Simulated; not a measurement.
**A plane-wave run on CoPdO2**

input.yaml

```yaml
crystal:
  lattice:
    - [1.42973561, -0.82545748, 11.9806316]
    - [-1.42973561, 0.82545748, 5.9903158]
    - [1.42973561, 2.47637243, 0.0]
  atoms:
    - { symbol: Pd, position: [0.0, 0.0, 0.0] }
    - { symbol: Pd, position: [0.5, 0.0, 0.5] }
    - { symbol: Co, position: [0.0, 0.5, 0.5] }
    - { symbol: Co, position: [0.5, 0.5, 0.0] }
    - { symbol: O, position: [0.11215, 0.11215, 0.0] }
    - { symbol: O, position: [0.61215, 0.11215, 0.5] }
    - { symbol: O, position: [0.38785, 0.88785, 0.5] }
    - { symbol: O, position: [0.88785, 0.88785, 0.0] }
kpoints:
  mp_grid: { grid: [4, 7, 6], shift: [0, 0, 0] }
  band_path:
    path:
      - [0.0, 0.0, 0.0]
      - [1.0, 0.5, 0.0]
      - [1.32067441, 0.17932559, 0.32067412]
      - [0.67932574, -0.17932574, 0.32067411]
      - [0.50000008, -8.0e-08, 0.49999977]
      - [0.0, 0.0, 0.0]
      - [0.33966291, -0.33966291, 0.33966259]
      - [1.00000008, -8.0e-08, 0.32067411]
      - [1.00000004, -4.0e-08, -1.2e-07]
      - [0.0, 0.0, 0.0]
    npoints: 6
magnetization:
  spin_polarized: true
scf:
  occupations: { method: fermi_dirac }
  lower_state_search: "off"
  max_iter: 200
hamiltonian:
  pseudopotentials: { kind: paw }
  xc: pbe
  hubbard:
    projectors: all-electron-ortho-atomic
    sites: [{ species: Co, l: d, u_eff: 3.28 }]
basis:
  ecutwfc: 420
  fft_grid_basis: typed
output:
  forces: true
  stress: true
  eigenvalues: true
  bader: true
  populations: true
  elf: true
  write_potential: true
  volumetric_format: npy
  dos:
    e_range: [-12, 8]
    de: 0.05
    projected: { site_lists: { Co: [Co], O: [O], Pd: [Pd] } }
checkpoint:
  read: saved_state
```

The saved state is an earlier solution for the same cell, perhaps on another mesh. The state carries no moments; the state need not be the lowest.

Output (shortened):

```
Warning: crystal.lattice misses the space group found at crystal.symmetry.tolerance 1.0e-5 in a digit that the deck types, which is why this is a warning: making the lattice exact moves one of its numbers by a whole unit of that number's last typed decimal, or more. The operation that it misses by the most changes a squared length by the fraction 1.60e-6.
Pd: projections on atomic orbitals take those of the free atom [Ar 3d10] 4s2 4p6 4d10, of charge +0.00 (hamiltonian.pseudopotentials.projection_atoms); the dataset's partial waves leave at most 1.0e-5 of an orbital's norm unspanned inside its sphere
Co: projections on atomic orbitals take those of the free atom [Ne] 3s2 3p6 3d7 4s2, of charge +0.00 (hamiltonian.pseudopotentials.projection_atoms); the dataset's partial waves leave at most 1.4e-6 of an orbital's norm unspanned inside its sphere
O: projections on atomic orbitals take those of the free atom [He] 2s2 2p4, of charge +0.00 (hamiltonian.pseudopotentials.projection_atoms); the dataset's partial waves leave at most 1.9e-8 of an orbital's norm unspanned inside its sphere
band count auto-derived: 60 (N_el = 94.0; filled up to band 47; 57 by the electrons, moments and atoms)
Pseudopotentials: kind: paw
Pseudopotential: Pd, paw, valence charge 18, recommended cutoff 420 eV (normal), Pd.paw
Pseudopotential: Co, paw, valence charge 17, recommended cutoff 420 eV (normal), Co.paw
Pseudopotential: O, paw, valence charge 6, recommended cutoff 420 eV (normal), O.paw
Functional definition: PBE
  exchange = pbe_x(kappa = kappa, mu = beta*pi^2/3)
  correlation = pbe_c(beta = beta)
Crystal: 8 atoms, lattice volume = 84.836 Å³
Basis set: ecut = 420 eV, 1685 PW (Γ), exchange–correlation on 162×90×40 points (8 copies of the dense FFT grid, shifted against one another)
Bands: 60, of which v1, the nominal top of the filled ones, is band 47 counted from 1 (46 counted from 0)
Symmetry: 8 space group operations
Space group: R-3m (ITA 166), of the structure as read, at distance tolerance 4.4e-5 Å
k-points: 60 of 168
Initial density: read from a saved state, or passed on in memory by an earlier SCF of this step, an earlier step, the calling program or the single point that the run made first
Functional: x = pbe(κ = 0.804, μ = 0.2195), c = pbe(β = 0.0667)
SCF iter   1: F=—  Δρ=2.07e-2  dr2=9.45e-2  dr2_m=0.00e0  M=0.000 μB ∫|m|=0.000 μB
SCF iter   2: F=—  Δρ=1.47e-2  dr2=4.44e-2  dr2_m=0.00e0  M=0.000 μB ∫|m|=0.000 μB
SCF iter   3: F=—  Δρ=4.35e-3  dr2=2.76e-2  dr2_m=0.00e0  M=0.000 μB ∫|m|=0.000 μB
SCF iter   4: F=—  Δρ=5.76e-4  dr2=3.00e-4  dr2_m=0.00e0  M=0.000 μB ∫|m|=0.000 μB
SCF iter   5: F=—  Δρ=2.13e-4  dr2=8.12e-5  dr2_m=0.00e0  M=0.000 μB ∫|m|=0.000 μB
SCF iter   6: F=—  Δρ=8.36e-5  dr2=2.47e-5  dr2_m=0.00e0  M=0.000 μB ∫|m|=0.000 μB
SCF iter   7: F=—  Δρ=3.34e-5  dr2=4.78e-6  dr2_m=0.00e0  M=0.000 μB ∫|m|=0.000 μB
SCF iter   8: F=—  Δρ=1.00e-5  dr2=2.81e-7  dr2_m=0.00e0  M=0.000 μB ∫|m|=0.000 μB
SCF iter   9: F=—  Δρ=1.08e-5  dr2=4.22e-7  dr2_m=0.00e0  M=0.000 μB ∫|m|=0.000 μB
SCF iter  10: F=-26461.1183 eV  Δρ=3.79e-6  dr2=6.33e-8  dr2_m=0.00e0  M=0.000 μB ∫|m|=0.000 μB
SCF iter  11: F=-26461.1183 eV  Δρ=1.58e-6  dr2=5.49e-9  dr2_m=0.00e0  M=0.000 μB ∫|m|=0.000 μB
Magnetization: 0.0000 μB (47.0000 up, 47.0000 down)
Absolute magnetization: 0.0000 μB (∫|ρ↑−ρ↓|)
Spin contamination: 0.0000 ħ² per cell (⟨S²⟩ above its minimum at these occupations)
Per-site moments (μB) at R_I (Å): [(0.0, 0.8314), (0.0, 0.8314), (0.0, 0.7919), (0.0, 0.7919), (0.0, 0.7919), (0.0, 0.7919), (0.0, 0.7919), (0.0, 0.7919)]
Free energy (F): -26461.1183 eV
Harris-Foulkes:  -26461.1183 eV  (|F-HF|=3.06e-9)
Internal energy: -26461.0827 eV  (E = F + TS)
E sigma→0 (E₀):  -26461.1005 eV
Entropy (-TS):   -0.0355 eV (-4.443 meV/atom)
Fermi energy:    14.0227 eV
--- Per-component energies (eV) ---
  E_band       = -1052.9461
  E_kinetic    = 2621.2723
  E_local      = -12192.1787  (includes V_loc(G=0)·N_el)
  E_nonlocal   = 1535.9390
  E_hartree    = 4982.7555
  E_xc         = -944.8550
  E_vxc        = -1202.9743  (∫ρ·V_xc dr)
  E_hubbard    = 3.2845  (on-site DFT+U / exact-exchange correction)
  E_vhub       = -17.5840  (the Hubbard potential's part of the band-sum identity)
  E_paw        = -11155.4911  (= ΣΔE_a)
  E_vpaw       = -1762.9349  (= ΣTr[D̂ρ^β])
  E_aug_tail   = 0.0099  (compensation charges beyond the density's cutoff)
  E_ewald      = -11311.8190
  E_smearing   = -0.0355  (= −TS)
--- Forces (eV/Å), atoms counted from 1 ---
  atom   1  Pd     0.0000     0.0000     0.0000
  atom   2  Pd     0.0000     0.0000     0.0000
  atom   3  Co     0.0000     0.0000     0.0000
  atom   4  Co     0.0000     0.0000     0.0000
  atom   5  O     -0.0004     0.0002    -0.0176
  atom   6  O     -0.0004     0.0002    -0.0176
  atom   7  O      0.0004    -0.0002     0.0176
  atom   8  O      0.0004    -0.0002     0.0176
--- Stress (GPa, compression-positive) ---
       -0.1316       0.0913       0.0321
        0.0913      -0.0262      -0.0185
        0.0321      -0.0185      -3.5623
  P = ⅓ Tr σ = -1.2401 GPa (-12.401 kbar)
--- Löwdin populations: 8 sites ---
  site symbol       q [e]    m [muB]
     0     Pd     17.0442     0.0000
     1     Pd     17.0442     0.0000
     2     Co     15.9314     0.0000
     3     Co     15.9314     0.0000
     4      O      6.7816     0.0000
     5      O      6.7816     0.0000
     6      O      6.7816     0.0000
     7      O      6.7816     0.0000
  spilling = 0.0098 (of n_electrons = 94.0000)
```

Absolute energies hang on the potentials; compare differences alone.

Origin: a database entry at a rescaled volume. Caveats: the input typed no starting moments; the k mesh is coarse if the cell is a metal.

The run behind this (8 atoms in its input) took 82 s (wall time) on one thread (processor not recorded). The program was a development build.
